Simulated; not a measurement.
ZrZn: a sublattice moved along a line

These are results of DFT PBEsol, scalar-relativistic, plane waves, PAW, not measurements. Cutoff 420 eV, Γ-centred 14×14×14 k-points, Gaussian smearing of 0.15 eV. No spin polarisation. Energies are free energies at this smearing, counted from the undisturbed cell; pressure is positive in compression.

The undisturbed cell (as given, not relaxed at this level; it stands at -4.3 GPa, and it needn't be the usual structure):

```xyz
2
Lattice="3.3360 0.0000 0.0000 0.0000 3.3360 0.0000 0.0000 0.0000 3.3360" Properties=species:S:1:pos:R:3 pbc="T T T"
Zr    1.6680    1.6680    1.6680
Zn    0.0000    0.0000    0.0000
```

Every Zn atom is moved by x along the Cartesian unit vector (-0.577, -0.577, -0.577); the cell and all other atoms stay fixed. The cell is metallic on the mesh throughout.

| x (Å) | ΔE (meV/cell) |
| --- | --- |
| -0.2000 | 79.9 |
| -0.1000 | 19.4 |
| 0.0000 | 0.0 |
| 0.0250 | 1.2 |
| 0.0500 | 4.8 |
| 0.0750 | 10.9 |
| 0.1250 | 30.5 |
| 0.1500 | 44.2 |
| 0.1750 | 60.6 |

Q: Predict the pressure (GPa) at each point.

A:
| x (Å) | pressure (GPa) |
| --- | --- |
| -0.2000 | -3.1 |
| -0.1000 | -4.0 |
| 0.0000 | -4.3 |
| 0.0250 | -4.3 |
| 0.0500 | -4.2 |
| 0.0750 | -4.1 |
| 0.1250 | -3.8 |
| 0.1500 | -3.6 |
| 0.1750 | -3.4 |

Run times: 9 of the runs behind this (PBEsol single point; inputs of 2 atoms) took 1.1 to 21 s of wall time each (median 15 s), on one thread of AMD EPYC 9R45 (Zen 5) or Arm Neoverse V2. Launch command: `dft run input.yaml --threads 1 --pin off --max-ram 2560MiB --backend cpu --events-out ev --progress --plain --runs-dir out`. The hosts were shared, and the program was a development build.
